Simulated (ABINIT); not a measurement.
# NbC (Niobocarbide) (Fm-3m) in ABINIT: further runs

Aim: see how the results for NbC (Niobocarbide) move with the level of theory and the settings. Levels: HCTH407, PBE, PBEsol, SOGGA, LDA. Tasks: equation of state, band structure.

Program: ABINIT 10.8.3 (patched build). These are calculated values, not measurements. Logs are shortened: lines on timing, memory, paths and dates and some standing lists are left out, and cuts for length are marked. The log counts tension as positive stress, the text compression.

**1. The structure**

The structure is cubic, space group Fm-3m (No. 225). The conventional cell has a = 4.469 Å, b = 4.469 Å, c = 4.469 Å, α = 90.00°, β = 90.00°, γ = 90.00°. Nb (site symmetry m-3m) is surrounded by 6 C at 2.23 Å. Around C (site symmetry m-3m) lie 6 Nb at 2.23 Å.

**2. Equation of state, HCTH407**

Contents of run.abi:

```
# Datasets: one volume each
ndtset 7
getwfk -1
scalecart1 3*0.9795861087
scalecart2 3*0.9864848297
scalecart3 3*0.9932883884
scalecart4 3*1.0000000000
scalecart5 3*1.0066227096
scalecart6 3*1.0131594038
scalecart7 3*1.0196128224

# Pseudopotentials
pp_dirpath "./"
pseudos "Nb.GGA_PBE-JTH.xml, C.GGA_PBE-JTH.xml"

# Structure
acell 3*1.0
rprim
     0.0000000000     4.2226875118     4.2226875118
     4.2226875118     0.0000000000     4.2226875118
     4.2226875118     4.2226875118     0.0000000000
ntypat 2
znucl 41 6
natom 2
typat 1 2
xred
     0.0000000000     0.0000000000     0.0000000000
     0.5000000000     0.5000000000     0.5000000000

# Plane-wave basis
ecut 20.0
pawecutdg 40.0

# k points
kptopt 1
ngkpt 10 10 10
nshiftk 1
shiftk 0.0 0.0 0.0

# Exchange and correlation
ixc 27

# Bands and occupations
nband 13
occopt 3
tsmear 0.05 eV

# SCF cycle
nstep 100
tolvrs 1.0e-9

# Output
iomode 3
prtwf 1
prtden 0
prteig 0
prtebands 0
enunit 2
```

Potentials or basis: JTH PAW PBE v2.0.

Run with:

```console
abinit run.abi > log 2>&1
```

run.abo:

```text
.Version 10.8.3 of ABINIT
 DATASET    1 : space group Fm -3 m (#225); Bravais cF (face-center cubic)
================================================================================
 Values of the parameters that define the memory need for DATASET  1.
     intxc =       0    ionmov =       0      iscf =       7    lmnmax =      18
     lnmax =       6     mgfft =      24  mpssoang =       3    mqgrid =    3001
     natom =       2  nloc_mem =       2    nspden =       1   nspinor =       1
    nsppol =       1      nsym =      48    n1xccc =       1    ntypat =       2
    occopt =       3   xclevel =       2
       mpw =         614          nfft =       13824          nkpt =          47
 PAW method is used; the additional fine FFT grid is defined by:
   mgfftf=        36    nfftf =     46656
================================================================================
================================================================================
[... 71 lines left out ...]
 DATASET    7 : space group Fm -3 m (#225); Bravais cF (face-center cubic)
================================================================================
 Values of the parameters that define the memory need for DATASET  7.
     intxc =       0    ionmov =       0      iscf =       7    lmnmax =      18
     lnmax =       6     mgfft =      27  mpssoang =       3    mqgrid =    3001
     natom =       2  nloc_mem =       2    nspden =       1   nspinor =       1
    nsppol =       1      nsym =      48    n1xccc =       1    ntypat =       2
    occopt =       3   xclevel =       2
       mpw =         692          nfft =       19683          nkpt =          47
 PAW method is used; the additional fine FFT grid is defined by:
   mgfftf=        36    nfftf =     46656
================================================================================
================================================================================

--------------------------------------------------------------------------------
------------- Echo of variables that govern the present computation ------------
--------------------------------------------------------------------------------
 -outvars: echo values of preprocessed input variables --------
            acell      1.0000000000E+00  1.0000000000E+00  1.0000000000E+00 Bohr
              amu      9.29063800E+01  1.20110000E+01
             ecut      2.00000000E+01 Hartree
           enunit           2
           getwfk          -1
             iscf           7
              ixc          27
           jdtset        1    2    3    4    5    6    7
         kptrlatt       10    0    0      0   10    0      0    0   10
          kptrlen1     5.84987464E+01
          kptrlen2     5.89107230E+01
          kptrlen3     5.93170167E+01
          kptrlen4     5.97178195E+01
          kptrlen5     6.01133133E+01
          kptrlen6     6.05036704E+01
          kptrlen7     6.08890545E+01
[... 124 lines left out ...]
 getcut: wavevector=  0.0000  0.0000  0.0000  ngfft=  36  36  36
         ecut(hartree)=     40.000   => boxcut(ratio)=   2.16153

--- Pseudopotential description ------------------------------------------------
- pspini: atom type   1  psp file is ./Nb.GGA_PBE-JTH.xml
 Pseudopotential format is: paw10
 basis_size (lnmax)=  6 (lmn_size= 18), orbitals=   0   0   1   1   2   2
 Spheres core radius: rc_sph= 2.22094190
 Shapefunction is BESSEL type: shapef(r,l)=aa(1,l)*jl(q(1,l)*r)+aa(2,l)*jl(q(2,l)*r)
 Radius for shape functions =  1.90969629
 Compensation charge density is not taken into account in XC energy/potential

- pspini: atom type   2  psp file is ./C.GGA_PBE-JTH.xml
 Pseudopotential format is: paw10
 basis_size (lnmax)=  4 (lmn_size=  8), orbitals=   0   0   1   1
 Spheres core radius: rc_sph= 1.50736703
 Shapefunction is SIN type: shapef(r)=[sin(pi*r/rshp)/(pi*r/rshp)]**2
 Radius for shape functions =  1.30052589
 Compensation charge density is not taken into account in XC energy/potential

   3.40575886E+02                                ecore*ucvol(ha*bohr**3)
--------------------------------------------------------------------------------

================================================================================

--- !BeginCycle
iteration_state: {dtset: 1, }
solver: {iscf: 7, nstep: 100, nline: 4, wfoptalg: 10, }
tolerances: {tolvrs: 1.00E-09, }
...
[... 1311 lines left out ...]
-Cartesian components of stress tensor (GPa)         [Pressure= -1.9471E+01 GPa]
- sigma(1 1)=  1.94714909E+01  sigma(3 2)=  0.00000000E+00
- sigma(2 2)=  1.94714909E+01  sigma(3 1)=  0.00000000E+00
- sigma(3 3)=  1.94714909E+01  sigma(2 1)=  0.00000000E+00

== END DATASET(S) ==============================================================
================================================================================

 -outvars: echo values of variables after computation  --------
            acell      1.0000000000E+00  1.0000000000E+00  1.0000000000E+00 Bohr
           etotal1    -6.3524492644E+01
           etotal2    -6.3525610172E+01
           etotal3    -6.3526043534E+01
           etotal4    -6.3525822097E+01
           etotal5    -6.3525024538E+01
           etotal6    -6.3523733035E+01
           etotal7    -6.3521981470E+01
            fcart1    -0.0000000000E+00 -0.0000000000E+00 -0.0000000000E+00
                      -0.0000000000E+00 -0.0000000000E+00 -0.0000000000E+00
            fcart2    -0.0000000000E+00 -0.0000000000E+00 -0.0000000000E+00
                      -0.0000000000E+00 -0.0000000000E+00 -0.0000000000E+00
            fcart3    -0.0000000000E+00 -0.0000000000E+00 -0.0000000000E+00
                      -0.0000000000E+00 -0.0000000000E+00 -0.0000000000E+00
            fcart4    -0.0000000000E+00 -0.0000000000E+00 -0.0000000000E+00
                      -0.0000000000E+00 -0.0000000000E+00 -0.0000000000E+00
            fcart5    -0.0000000000E+00 -0.0000000000E+00 -0.0000000000E+00
                      -0.0000000000E+00 -0.0000000000E+00 -0.0000000000E+00
[... 38 lines left out ...]
                       0.0000000000E+00  0.0000000000E+00  0.0000000000E+00
           xangst1     0.0000000000E+00  0.0000000000E+00  0.0000000000E+00
                       2.1889341377E+00  2.1889341377E+00  2.1889341377E+00
           xangst2     0.0000000000E+00  0.0000000000E+00  0.0000000000E+00
                       2.2043496747E+00  2.2043496747E+00  2.2043496747E+00
           xangst3     0.0000000000E+00  0.0000000000E+00  0.0000000000E+00
                       2.2195525668E+00  2.2195525668E+00  2.2195525668E+00
           xangst4     0.0000000000E+00  0.0000000000E+00  0.0000000000E+00
                       2.2345499985E+00  2.2345499985E+00  2.2345499985E+00
           xangst5     0.0000000000E+00  0.0000000000E+00  0.0000000000E+00
                       2.2493487742E+00  2.2493487742E+00  2.2493487742E+00
           xangst6     0.0000000000E+00  0.0000000000E+00  0.0000000000E+00
                       2.2639553442E+00  2.2639553442E+00  2.2639553442E+00
           xangst7     0.0000000000E+00  0.0000000000E+00  0.0000000000E+00
                       2.2783758308E+00  2.2783758308E+00  2.2783758308E+00
             xred      0.0000000000E+00  0.0000000000E+00  0.0000000000E+00
                       5.0000000000E-01  5.0000000000E-01  5.0000000000E-01
 Calculation completed.
```

Wall time 2.1 min (1 thread of Arm Neoverse V1, shared host); peak memory 0.13 GiB.

Results:

* Equilibrium volume: 10.97 Å³/atom
* Bulk modulus: 300 GPa
* Pressure derivative of the bulk modulus: 4.5 (rough: it moves with the points fitted)

Energy against volume, from the lowest point:
| volume (Å³/atom) | energy (meV/atom) |
| --- | --- |
| 10.488 | 21.10 |
| 10.711 | 5.90 |
| 10.934 | 0.00 |
| 11.158 | 3.01 |
| 11.381 | 13.86 |
| 11.604 | 31.44 |
| 11.827 | 55.27 |

Caveat: pressures at fixed basis lie under the slope of the energies; the PAW data sets were made with another functional, which shifts forces and pressure a little.

**3. Band structure, PBE**

Contents of run.abi:

```
# Datasets: ground state, then fixed potential
ndtset 2

# Pseudopotentials
pp_dirpath "./"
pseudos "Nb.GGA_PBE-JTH.xml, C.GGA_PBE-JTH.xml"

# Structure
acell 3*1.0
rprim
     0.0000000000     4.2226875118     4.2226875118
     4.2226875118     0.0000000000     4.2226875118
     4.2226875118     4.2226875118     0.0000000000
ntypat 2
znucl 41 6
natom 2
typat 1 2
xred
     0.0000000000     0.0000000000     0.0000000000
     0.5000000000     0.5000000000     0.5000000000

# Plane-wave basis
ecut 544.227725 eV
pawecutdg 40.0

# Exchange and correlation
ixc 11

# Bands and occupations
occopt 3
tsmear 0.00183747

# SCF cycle
nstep 100

# Output
iomode 3
prtwf 0
prteig 0
prtebands 0
enunit 1
prtden1 1

# Dataset 1
kptopt1 1
ngkpt1 10 10 10
nshiftk1 1
shiftk1 0.0 0.0 0.0
nband1 13
tolvrs1 1.0e-9

# Dataset 2: bands along G-X-W-K-G-L-U-W-L-K
iscf2 -2
getden2 1
nband2 17
nbdbuf2 2
tolwfr2 1.0e-12
kptopt2 -9
ndivsm2 5
prteig2 1
prtvol2 -3
kptbounds2
     0.0000000000     0.0000000000     0.0000000000
     0.5000000000     0.0000000000     0.5000000000
     0.5000000000     0.2500000000     0.7500000000
     0.3750000000     0.3750000000     0.7500000000
     0.0000000000     0.0000000000     0.0000000000
     0.5000000000     0.5000000000     0.5000000000
     0.6250000000     0.2500000000     0.6250000000
     0.5000000000     0.2500000000     0.7500000000
     0.5000000000     0.5000000000     0.5000000000
     0.3750000000     0.3750000000     0.7500000000
```

Potentials or basis: JTH PAW PBE v2.0.

Run with:

```console
abinit run.abi > log 2>&1
```

It took 34 s on 1 thread of Arm Neoverse V1, shared host; peak memory 0.12 GiB.

The run converged. Its results:

```
Free energy                                           : -1722.9829 eV
Pressure                                              : 2.5 GPa
Band gap on the k mesh                                : none (metal or under the smearing width)
Valence electrons inside the program's atomic spheres : Nb 10.16; C 2.44
```

Levels at the corners of the path, in eV from the Fermi level:
```tsv
point	band 4	band 5	band 6	band 7	band 8	band 9	band 10	band 11	band 12	band 13
Γ	-31.41	-13.37	-1.24	-1.24	-1.24	-0.16	-0.16	-0.16	0.41	0.41
X	-31.70	-12.04	-4.11	-3.78	-1.24	-1.24	2.05	3.30	3.30	6.54
W	-31.71	-11.23	-4.57	-4.31	-4.31	1.60	1.60	3.31	5.26	5.46
K	-31.62	-11.32	-5.09	-4.15	-3.43	-0.24	2.55	3.49	5.64	5.94
Γ	-31.41	-13.37	-1.24	-1.24	-1.24	-0.16	-0.16	-0.16	0.41	0.41
L	-31.49	-9.71	-7.49	-5.06	-5.06	2.20	2.20	3.64	5.84	8.99
U	-31.62	-11.32	-5.09	-4.15	-3.43	-0.24	2.55	3.49	5.64	5.94
W	-31.71	-11.23	-4.57	-4.31	-4.31	1.60	1.60	3.31	5.26	5.46
L	-31.49	-9.71	-7.49	-5.06	-5.06	2.20	2.20	3.64	5.84	8.99
K	-31.62	-11.32	-5.09	-4.15	-3.43	-0.24	2.55	3.49	5.64	5.94
```

(Continued in part 2 of 2.)
